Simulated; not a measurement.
YAlGe (Cmcm): electronic heat capacity and spin susceptibility from the density of states

All numbers below come from DFT PBE, scalar-relativistic, plane waves, PAW.

Plane waves to 420 eV, a k mesh through Γ of 10×10×6 on the computed 6-atom cell and Gaussian smearing (0.10 eV); no spin polarisation.

Relaxed cell: Cmcm, a = 4.065 Å, b = 10.460 Å, c = 5.789 Å, α = 90.00°, β = 90.00°, γ = 90.00°, 6 atoms in the primitive cell. Whether it is the stable form of this composition wasn't checked.

The density of states at the Fermi level is 1.591 states/eV in the cell of 6 atoms (2 formula units; both spins, tetrahedra on a 15×15×9 mesh).

**Question.** What Sommerfeld coefficient and Pauli susceptibility does this give?

**Answer.** Per formula unit N(E_F) = 0.796 states/eV. γ = (π²/3) k_B² N(E_F) N_A = 2.357 mJ/(mol K²) per state/eV, so γ = 1.9 mJ/(mol K²), a mole of formula units. χ_P = μ_B² N(E_F) N_A = 3.23×10⁻⁵ emu/mol per state/eV gives 2.6×10⁻⁵ emu/mol. This is the bare band result: a measured γ of the same phase is as a rule larger by a factor 1 + λ from phonons and spin fluctuations, the spin part of χ is larger by the Stoner factor, and a measured χ also holds orbital and core terms. N(E_F) at one energy is sensitive to the mesh where the density of states has sharp peaks.

The PBE single point behind this (6 atoms in its input) needed 96 s on one thread (processor not recorded). The program was a development build.
